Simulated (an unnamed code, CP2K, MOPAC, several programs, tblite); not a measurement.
Energy against volume for an 8-atom cell of CsBrF6 started from a crystallographic database, at fixed shape and fractional coordinates, computed by several methods (PBE and r2SCAN, where shown, with plane waves in the unnamed code); the cell shown is that of r2SCAN. With free coordinates or axes held, a curve is too stiff, and on another method's shape its minimum isn't the method's own volume. The symmetry is R-3 (No. 148, trigonal); a = 7.874 Å, c = 7.996 Å in the conventional setting, 17.89 Å³ an atom. Cs has 12 F at 3.13–3.27 Å; Br has 6 F at 1.88 Å; F has 1 Br at 1.88 Å and 2 Cs at 3.13–3.27 Å. Calculated for a static, non-magnetic cell. Energies count from each curve's lowest point; fits are third-order Birch-Murnaghan.

```
Cs Br F
1.0
     3.93709    2.27308    2.66523
    -3.93709    2.27308    2.66523
     0.00000   -4.54616    2.66523
Cs Br F
1 1 6
Direct
  0.50000 0.50000 0.50000
  0.00000 0.00000 0.00000
  0.07620 0.81056 0.69959
  0.69959 0.07620 0.81056
  0.81056 0.69959 0.07620
  0.92380 0.18944 0.30041
  0.30041 0.92380 0.18944
  0.18944 0.30041 0.92380
```

Q: PBE, on the shape of its own relaxed cell, gives
```
V (Å³/atom)  E (meV/atom)
     19.128         13.59
     19.738          3.17
     20.349          0.00
     20.959          2.87
     21.570         10.58
```
What equilibrium volume and bulk modulus follow?

A: V₀ = 20.34 Å³ an atom and B₀ = 52 GPa.

PM7 (MOPAC), on the shape of the cell shown, as a cluster of 96 atoms at the zone centre:

| V (Å³/atom) | E (meV/atom) |
| --- | --- |
| 15.742 | 0.00 |
| 16.816 | 13.42 |
| 17.889 | 54.52 |
| 18.962 | 119.70 |
| 20.036 | 197.81 |

The lowest point is an end point, so the minimum isn't bracketed.

light PBE (260 eV, its own mesh), on the shape of the cell shown:

| V (Å³/atom) | E (meV/atom) |
| --- | --- |
| 16.458 | 79.66 |
| 17.173 | 33.44 |
| 17.889 | 0.00 |
| 18.605 | 57.61 |
| 19.320 | 24.47 |
| 20.036 | 26.89 |

The points scatter about a smooth fit, as a low cutoff and a light mesh can make them, so no fit is quoted.

Q: PBE/DZVP (CP2K), on the shape of the cell shown, gives
```
V (Å³/atom)  E (meV/atom)
     15.742        151.48
     16.816         61.76
     17.889         15.76
     18.962          0.00
     20.036          6.05
```
What equilibrium volume and bulk modulus follow?

A: V₀ = 19.15 Å³ an atom and B₀ = 53 GPa.

GFN2-xTB (tblite), on the shape of the cell shown, as a cluster of 96 atoms at the zone centre:
```
V (Å³/atom)  E (meV/atom)
     15.742        389.48
     16.816        249.54
     17.889        139.67
     18.962         58.14
     20.036          0.00
```
The lowest point is an end point, so the minimum isn't bracketed.

Wall time of the runs, where recorded: PBE single point in the unnamed code (11 runs, 8 atoms), 0.51 to 2.4 s each on 2 threads. They ran on Arm Neoverse V2. Each time covers all that its run computed. The hosts were shared with other jobs. The unnamed code was a development build.
